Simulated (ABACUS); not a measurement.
ScTe under changes of volume

One of the cells (24.776 Å³/atom); the others are scaled copies at fixed shape and fractional positions:

```
Te Sc
1.0
     4.12200    0.00000    0.00000
    -2.06100    3.56976    0.00000
     0.00000    0.00000    6.73500
Te Sc
2 2
Direct
  0.66667 0.33333 0.75000
  0.33333 0.66667 0.25000
  0.00000 0.00000 0.50000
  0.00000 0.00000 0.00000
```

```yaml
Program: ABACUS 3.10.1
Functional: PBE
Potentials_or_basis: PseudoDojo NC SR 0.4.1 PBE standard
Cutoff: 1361 eV
Density_cutoff: 5442 eV
Basis: TZDP LCAO (the cutoffs set its grid)
k_mesh: 8 × 8 × 4
Occupations: fermi-dirac, width 0.05 eV
Spin: no spin polarisation
```

| volume (Å³/atom) | energy over the lowest point (meV/atom) | pressure (GPa) |
| --- | --- | --- |
| 23.289 | ? | ? |
| 23.785 | 40.65 | 6.7 |
| 24.280 | 22.99 | 4.8 |
| 24.776 | 10.69 | 3.2 |
| 25.271 | 3.19 | 1.7 |
| 25.767 | 0.00 | 0.4 |
| 26.262 | 0.71 | -0.8 |

What does the run at 23.289 Å³/atom give?

Energy over the lowest point 64.20 meV/atom; pressure 8.7 GPa.

Worked out: A Birch-Murnaghan fit of order 3 (a polynomial in V^(-2/3)) to the other rows has its minimum at 25.92 Å³/atom with B0 = V·E''(V) = 63 GPa and B' = 4.6 at fixed shape and positions, which overstates the stiffness. It gives 64.31 meV/atom at 23.289 Å³/atom, against the run's 64.20, and -dE/dV = 8.7 GPa, against 8.7.

Energies are extrapolated to zero smearing.

Caveats: the atomic orbitals were generated for these runs and aren't a published set; the basis of atomic orbitals isn't converged, which shifts pressures, moduli and gaps.

Time and hardware: 7 timed runs behind this (PBE equation of state; inputs of 4 atoms) needed 19 to 23 s of wall time each (median 20 s), on 4 MPI ranks of AMD EPYC 7B13 (Zen 3). Launch command: `OMP_NUM_THREADS=1 mpirun -np 4 abacus > log`. The hosts were shared, so the times are rough.
